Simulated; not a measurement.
# ZrS2 (P-3m1): settings compared, part 2 of 2

## 4. Band structure, PBE, spin-orbit coupling, no magnetisation

The input, input.yaml:

```yaml
crystal:
  lattice:
    - [3.6913825498, 0.0, 0.0]
    - [-1.8456912749, 3.1968310632, 0.0]
    - [0.0, 0.0, 6.04107701]
  atoms:
    - { symbol: Zr, position: [0.0, 0.0, 0.0] }
    - { symbol: S, position: [0.3333333333, 0.6666666667, 0.23790997] }
    - { symbol: S, position: [0.6666666667, 0.3333333333, 0.76209003] }
hamiltonian:
  xc: pbe
  pseudopotentials: { kind: paw_fr }
magnetization:
  noncollinear: true
  spin_orbit: true
kpoints:
  mp_grid: { grid: [6, 6, 4] }
  band_path:
    path:
      - [[0.0, 0.0, 0.0], [0.5, 0.0, 0.0], [0.3333333333, 0.3333333333, 0.0], [0.0, 0.0, 0.0], [0.0, 0.0, 0.5], [0.5, 0.0, 0.5], [0.3333333333, 0.3333333333, 0.5], [0.0, 0.0, 0.5]]
      - [[0.5, 0.0, 0.5], [0.5, 0.0, 0.0]]
      - [[0.3333333333, 0.3333333333, 0.0], [0.3333333333, 0.3333333333, 0.5]]
    npoints: 14
scf:
  occupations: { method: fermi_dirac, width: 0.05 }
  n_extra_bands: 7
output:
  forces: true
  stress: true
  eigenvalues: true
  fatbands: true
```

Potentials or basis: built-in PAW.

Command:

```
dft run input.yaml --threads 2 --pin off --max-ram 5632MiB --backend cpu --events-out ev --progress --plain --runs-dir out
```

What it wrote:

```text
Warning: RAYON_NUM_THREADS=2 ignored (pool sized by the plan → 2); use --threads N
scf.n_extra_bands = 7 over 24 filled bands (N_el = 24.0): the run solves 31 bands
Engine: dft, x86_64-unknown-linux-gnu
Pseudopotentials: kind: paw_fr
Pseudopotential: Zr, paw_fr, valence charge 12, recommended cutoff 420 eV (normal), Zr.paw#standard-fr
Pseudopotential: S, paw_fr, valence charge 6, recommended cutoff 420 eV (normal), S.paw#standard-fr
Functional definition: PBE
  parameter kappa = 0.804
  parameter beta = 0.06672455060314922
  exchange = pbe_x(kappa = kappa, mu = beta*pi^2/3)
  correlation = pbe_c(beta = beta)
non-collinear run that drives no moment, with spin-orbit: no starting moment large enough to seed its density (crystal.atoms[].spin), no starting occupations that ask for one, no magnetisation constraint and no magnetic field, so the semilocal B_xc is pinned to zero
Crystal: 3 atoms, lattice volume = 71.289 Å³
Basis set: ecut = 420 eV, 1389 PW (Γ), exchange–correlation on 50×50×90 points (8 copies of the dense FFT grid, shifted against one another)
Bands: 31, of which v1, the nominal top of the filled ones, is band 24 counted from 1 (23 counted from 0)
Symmetry: 12 space group operations + 12 with time reversal
Magnetic group: BNS 164.86 (UNI 1316), of the structure as read, at distance tolerance 4.1e-5 Å
k-points: 24 of 144
Projection manifold: j_resolved (fully-relativistic pseudo-atomic orbitals)
Non-local potential: Zr, projectors of the file, l = 0: 3, l = 1: 4, l = 2: 4, l = 3: 4
Non-local potential: S, projectors of the file, l = 0: 2, l = 1: 4, l = 2: 4
PAW form: soft (Blöchl's): semilocal exchange-correlation on the pseudo side does not see the compensation charge
PAW one-centre angular grid: Zr, 590 points (default); XC on 64 Gauss nodes
PAW one-centre angular grid: S, 110 points (default); XC on 64 Gauss nodes
Initial density: superposition of atomic densities (chi_scale 0.1, normalization cell, long waves kept (reshape's long-wave potential 0.07 eV rms))
Initial wavefunctions: pseudopotential atomic-orbital guess
Functional: x = pbe(κ = 0.804, μ = 0.2195149727645171), c = pbe(β = 0.06672455060314922)
SCF iter   1: F=—  HF=-5994.533094 eV  |F-HF|=—  |Δ(HF+E_count)|=         —  Δρ=4.50e-2  dr2=4.80e0  dr2_m=0.00e0 (ungated)  ethr=3.10e-3  |M|=0.00e0 ∫|m|=0.00e0 μB  |m|>n=0.0e0 m-floor=0.0e0 τ_xc=0.0e0  β_m=0.30  ⟨swp⟩=7.6  Hψ=3844  notcnv=0
preconditioner: auto → Resta (q_TF=auto, 2.276 Å⁻¹)  ε∞=7.2  [insulator: Δε(μ)=0.738 eV  Ē_g=7.083 eV  σ=0.050 eV  W_gap=1.00  n_scr=22 (ndim 8)  ℏωp=17.6 eV  f_vac=0.005  D(μ)=0.00/eV (n_scr^D=0)  ε∞_Penn≈7.2]
spin=Noncollinear: Resta preconditioning applied to the charge; magnetization (m_x, m_y, m_z) channels mix plain (no charge-response kernel on spin).
[... 14 lines left out ...]
  site 1: m = (+0.0000, +0.0000, +0.0000) μB, |m| = 0.0000 μB  (R = 1.06 Å)
  site 2: m = (+0.0000, +0.0000, +0.0000) μB, |m| = 0.0000 μB  (R = 1.06 Å)
Free energy (F): -5993.495466 eV
Harris-Foulkes:  -5993.495466 eV  (|F-HF|=1.01e-7)
Internal energy: -5993.495464 eV  (E = F + TS)
E sigma→0 (E₀):  -5993.495465 eV
Entropy (-TS):   -0.000002 eV (-0.001 meV/atom)
Fermi energy:    6.948373 eV
--- Per-component energies (eV) ---
  E_band       = -179.103710
  E_kinetic    = 545.966711
  E_local      = -1385.275448  (includes V_loc(G=0)·N_el)
  E_nonlocal   = 134.582152
  E_hartree    = 490.756145
  E_xc         = -356.588945
  E_vxc        = -366.589444  (∫ρ·V_xc dr)
  E_paw        = -4154.652826  (= ΣΔE_a)
  E_vpaw       = -89.299418  (= ΣTr[D̂ρ^β])
  E_aug_tail   = 0.000027  (compensation charges beyond the density's cutoff)
  E_ewald      = -1268.283280
  E_smearing   = -0.000002  (= −TS)
  E_closure    = -0.000000  (closes the sum)
  Σ components = -5993.495466   (vs F -5993.495466, Δ=0.00e0)
--- Forces (eV/Å), atoms counted from 1 ---
  atom   1  Zr     0.00000000     0.00000000     0.00000000
  atom   2  S      0.00000000    -0.00000000     0.03776071
  atom   3  S      0.00000000     0.00000000    -0.03776071
  max |Σ_I F_I| component: 4.63e-18 eV/Å
--- Stress (GPa, compression-positive) ---
        0.218545       0.000000      -0.000000
        0.000000       0.218545       0.000000
        0.000000       0.000000       1.145070
  P = ⅓ Tr σ = 0.5274 GPa (5.274 kbar)
--- Band table (eV; the first three rows and the last of 24) ---
  k-point 0: bands = ["-42.5407", "-42.5407", "-21.7178", "-21.7178", "-20.0003", "-20.0003", "-19.8962", "-19.8962", "-6.1349", "-6.1349", "-4.7384", "-4.7384", "2.2356", "2.2356", "3.6563", "3.6563", "3.6713", "3.6713", "6.2770", "6.2770", "6.3890", "6.3890", "6.4126", "6.4126", "8.0166", "8.0166", "8.0224", "8.0224", "8.8679", "8.8679", "11.4354"]
  k-point 1: bands = ["-42.5407", "-42.5407", "-21.7179", "-21.7179", "-20.0004", "-20.0004", "-19.8962", "-19.8962", "-6.0522", "-6.0522", "-4.8712", "-4.8712", "2.5957", "2.5957", "3.6699", "3.6699", "3.6847", "3.6847", "5.6563", "5.6563", "6.2577", "6.2577", "6.3395", "6.3395", "8.0050", "8.0050", "8.0094", "8.0094", "9.0742", "9.0742", "11.5748"]
  k-point 2: bands = ["-42.5407", "-42.5407", "-21.7179", "-21.7179", "-20.0006", "-20.0006", "-19.8962", "-19.8962", "-5.9489", "-5.9489", "-5.0228", "-5.0228", "3.1242", "3.1242", "3.6839", "3.6839", "3.6984", "3.6984", "4.8629", "4.8629", "6.2079", "6.2079", "6.2909", "6.2909", "7.9926", "7.9926", "7.9962", "7.9962", "9.1841", "9.1841", "11.7211"]
  k-point 23: bands = ["-42.5211", "-42.5211", "-21.7949", "-21.7949", "-20.0791", "-20.0791", "-20.0184", "-20.0184", "-4.9143", "-4.9143", "-4.8865", "-4.8865", "3.0332", "3.0332", "3.0628", "3.0628", "3.4017", "3.4017", "4.5926", "4.5926", "4.6883", "4.6883", "4.6956", "4.6956", "8.7233", "8.7233", "9.3365", "9.3365", "9.4015", "9.4015", "11.9348"]
```

bands.tsv:

```text
[... 151 lines left out ...]
```

Wall time 58 s (2 threads of Intel Xeon at 2.50GHz (Skylake/Cascade Lake), shared host); peak memory 0.6 GiB.

Results:

```yaml
Free_energy: -5993.4955 eV
Pressure: 0.5 GPa
Largest_force: 0.038 eV/Å
Band_gap_on_the_k_mesh: 1.05 eV, indirect (least direct gap 1.60 eV)
Band_gap_along_the_path: 1.02 eV, indirect (least direct gap 1.60 eV)
```

Forces on the atoms (eV/Å):
```
Zr   0.000  0.000  0.000
S    0.000  0.000  0.038
S    0.000  0.000 -0.038
```

Stress tensor (GPa, compression positive):
```
0.22 0.00 0.00
0.00 0.22 0.00
0.00 0.00 1.15
```

Levels at the corners of the path, in eV from the valence-band top:
```csv
point,band 21,band 22,band 23,band 24,band 25,band 26,band 27,band 28
Γ,-0.05,-0.05,-0.03,-0.03,1.58,1.58,1.58,1.58
M,-1.66,-1.66,-1.17,-1.17,1.19,1.19,3.23,3.23
K,-1.97,-1.97,-1.42,-1.42,2.19,2.19,3.14,3.14
Γ,-0.05,-0.05,-0.03,-0.03,1.58,1.58,1.58,1.58
A,-0.23,-0.23,-0.15,-0.15,1.55,1.55,1.55,1.55
L,-0.99,-0.99,-0.78,-0.78,1.02,1.02,3.22,3.22
H,-1.75,-1.75,-1.75,-1.75,2.28,2.28,2.90,2.90
A,-0.23,-0.23,-0.15,-0.15,1.55,1.55,1.55,1.55
L,-0.99,-0.99,-0.78,-0.78,1.02,1.02,3.22,3.22
M,-1.66,-1.66,-1.17,-1.17,1.19,1.19,3.23,3.23
K,-1.97,-1.97,-1.42,-1.42,2.19,2.19,3.14,3.14
H,-1.75,-1.75,-1.75,-1.75,2.28,2.28,2.90,2.90
```

Caveat: this functional lacks dispersion, which binds the layers, so the pressure and a relaxed spacing across them are unreliable.

## 5. Overview

```tsv
level	spin	k mesh	points for each segment of the path	mesh quality	gap on the mesh (eV)	pressure (GPa)	largest force (eV/Å)
HSE03	off	4 × 4 × 3	4	coarse	1.73	-0.4	0.16
PBE0	off	4 × 4 × 3	4	coarse	2.62	-0.6	0.18
PBE	SOC, no magnetisation	6 × 6 × 4	14	not flagged	1.05	0.5	0.04
```

Alike in all rows: task band structure; potentials or basis built-in PAW; cell as given; cutoff (eV) 420; smearing fermi-dirac 0.05 eV.

Caveats: some runs use coarse meshes; the k mesh misses the band edges, so the gap on the mesh is wider than the one along the path (some runs); the PAW data sets come from PBE, with cores solved anew for the run's functional, which leaves a small shift of forces and pressure (some runs); the thresholds are loose for stress (some runs); this functional lacks dispersion, which binds the layers, so the pressure and a relaxed spacing across them are unreliable (some runs).

Absolute energies hang on the potentials; compare differences alone.

## 6. How close it comes

Step 4. Against the measured gap of ZrS2, 1.68 eV (indirect; quoted in “Stress-Tuned Optical Transitions in Layered 1T-MX2 (M= Hf, Zr, Sn; X= S, Se) Crystals”, 2022, arxiv:2210.12074), the calculated 1.02 eV is off by -0.66 eV. The value is that of PBE, without temperature or zero-point motion. Semilocal functionals fall short of measured gaps as a rule. The cell is a database's relaxed one, not the measured one, which moves gaps too.
